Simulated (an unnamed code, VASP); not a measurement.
**BaF2: VASP beside the unnamed code**

```
Ba F
1.0
     0.00000    3.31092    3.03191
     3.31092    0.00000    3.03191
     3.31092    3.31092    0.00000
Ba F
1 2
Direct
  0.00000 0.00000 0.00000
  0.25000 0.25000 0.25000
  0.75000 0.75000 0.75000
```

Alike in both runs: task single point; functional PBE; k mesh 6 × 6 × 6; occupations gaussian, width 0.02 eV; no spin polarisation.

|  | VASP | unnamed code |
| --- | --- | --- |
| version | VASP 6.6.1 | unnamed code |
| potentials or method | VASP PAW PBE potentials, release 64 (Ba_sv, F) | scalar-relativistic, plane waves, PAW |
| plane-wave cutoff (eV) | 520 | 420 |
| valence electrons in the cell | 24 | 24 |

```csv
,VASP,unnamed code,unnamed code less VASP
gap on the k mesh at the Fermi level (eV),6.02,6.09,+0.067
least direct gap on the mesh (eV),6.03,6.10,+0.069
pressure (GPa),-3.3,-3.9,-0.62
largest component of the traceless stress (GPa),2.81,2.87,+0.062
```

Caveats: spin-orbit coupling is left out, which moves the levels of the heavy elements.

Time and hardware:

- unnamed code: 1.8 s of wall time on 1 thread (processor not recorded), started by `dft run input.yaml --threads 1 --pin off --max-ram 1331MiB --backend cpu --events-out ev --progress --plain --runs-dir out`.

Each time is that of a single run on a host shared with other jobs, which can slow it. A run may also have computed things that aren't shown. The unnamed code was a development build.
